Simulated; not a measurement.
**Property card for YCl**

Computed with DFT PBE+D3(BJ), scalar-relativistic, plane waves, PAW.

Cutoff 420 eV; k points 12×12×12 on the computed 4-atom cell (Γ-centred); Gaussian smearing, width 0.10 eV; no spin polarisation.

The structure is relaxed at this level of theory with its symmetry kept. Whether it is the stable form of this composition wasn't checked.

```xyz
4
Lattice="1.8446 1.0650 9.3275 -1.8446 1.0650 9.3275 0.0000 -2.1300 9.3275" Properties=species:S:1:pos:R:3 pbc="T T T"
Y     0.0000    0.0000    6.0750
Y     0.0000    0.0000   21.9074
Cl    0.0000    0.0000   10.8239
Cl    0.0000    0.0000   17.1586
```

```json
{
  "Space group": "R-3m (No. 166)",
  "Volume per atom": "185.5 bohr³",
  "Kohn–Sham band gap": "none (metal)",
  "Density of states at the Fermi level": "8.56 states/eV per cell",
  "Löwdin character within 0.5 eV of the Fermi level": "Y 4d 83 %, unprojected 5 %"
}
```

Timing: 9 of the runs behind this (inputs of 4 atoms) needed 1.8 to 3.7 min of wall time each (median 2.4 min), on one thread of Arm Neoverse V1. The hosts were shared with other jobs. The program was a development build.
